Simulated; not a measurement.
## NaIn at several levels of theory

One geometry, relaxed with PBE, and single points on it; plane waves with PAW potentials, scalar-relativistic unless the row names spin-orbit coupling. No spin polarisation. Meshes are on the primitive cell of 4 atoms. Gaps are the least over mesh and band path; pressure is positive in compression. Smearing is Gaussian, 0.10 eV.

```cif
data_structure
_symmetry_space_group_name_H-M 'Fd-3m:1'
_symmetry_Int_Tables_number 227
_cell_length_a 7.4667
_cell_length_b 7.4667
_cell_length_c 7.4667
_cell_angle_alpha 90.000
_cell_angle_beta 90.000
_cell_angle_gamma 90.000
_cell_volume 416.29
loop_
_atom_site_label
_atom_site_type_symbol
_atom_site_symmetry_multiplicity
_atom_site_Wyckoff_symbol
_atom_site_fract_x
_atom_site_fract_y
_atom_site_fract_z
_atom_site_occupancy
Na1 Na 8 b 0.00000 0.00000 0.50000 1
In1 In 8 a 0.50000 0.00000 0.50000 1
```

```csv
level,cutoff (eV),k mesh,gap (eV),pressure (GPa),rough cost with bands (core-min)
PBE,420,10×10×10,0,0.0,0.9
```

What do r2SCAN, PBE with spin-orbit coupling, PBEsol give on the same cell?

```csv
level,cutoff (eV),k mesh,gap (eV),pressure (GPa),rough cost with bands (core-min)
r2SCAN,500,10×10×10,0,-1.4,1.1
PBE with spin-orbit coupling,420,10×10×10,0,-0.1,1.3
PBEsol,420,10×10×10,0,-1.4,0.8
```

Hardware used for the timed runs behind this: one thread of Intel Xeon Platinum 8488C (Sapphire Rapids). The hosts were shared with other jobs. The program was a development build.
